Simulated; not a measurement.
## Stress against strain in C

```
CELL_PARAMETERS angstrom
0.00000 1.78340 1.78340
1.78340 0.00000 1.78340
1.78340 1.78340 0.00000
ATOMIC_POSITIONS crystal
C 0.50000 0.50000 0.50000
C 0.75000 0.75000 0.75000
```

Atom numbers follow the list: C1, C2.

The cell is COD entry 9008564, as deposited and not checked against the literature; nothing was relaxed.

Computed with DFT, PBE, all-electron LAPW, scalar-relativistic.

The runs use a Γ-centred 20×20×20 k mesh, Fermi–Dirac smearing of 0.08 eV, basis error target 0.5 meV/atom, no spin polarisation.

The strain is applied along the Cartesian axes of the cell as listed (the other components stay zero). Fractional coordinates are held (clamped ions).

σ is the change of stress from the unstrained cell, whose pressure is 1.73 GPa (positive in compression); in σ tension is positive, so slopes are stress–strain coefficients at that pressure.

Only quantities that a quadratic follows smoothly over the whole series are listed; rougher ones are left out.

| εzz | σzz (GPa) | σxx (GPa) |
| --- | --- | --- |
| -0.0300 | -33.10 | -4.73 |
| -0.0200 | -21.78 | -2.96 |
| -0.0100 | -10.75 | -1.39 |
| 0.0000 | 0.00 | 0.00 |
| 0.0200 | 20.67 | 2.25 |
| 0.0300 | 30.59 | 3.13 |

(1) Fit the series and read off the stiffness at zero strain.

(2) One run, at εzz = 0.0100, is withheld. Predict its row.

## Answers

(1) Least-squares fits y = p0 + p1 x + p2 x² to the rows give σzz (GPa): p1 = 1060, p2 = -1400; σxx (GPa): p1 = 131, p2 = -890. So C11 = 1061 GPa and C12 = 131 GPa, which gives B = (C11 + 2 C12)/3 = 441 GPa.

(2) The fits give 10.48, 1.22; the run gave 10.47, 1.21.

Time and hardware: 7 timed runs behind this (inputs of 2 atoms) needed 17 to 22 s of wall time each (median 21 s), on one thread of Arm Neoverse V1 or Intel Xeon 6975P-C (Granite Rapids). Launch command of the longest: `dft run input.yaml --threads 1 --pin off --max-ram 3072MiB --backend cpu --events-out ev --progress --plain --runs-dir out`. The hosts were shared with other jobs. The program was a development build.
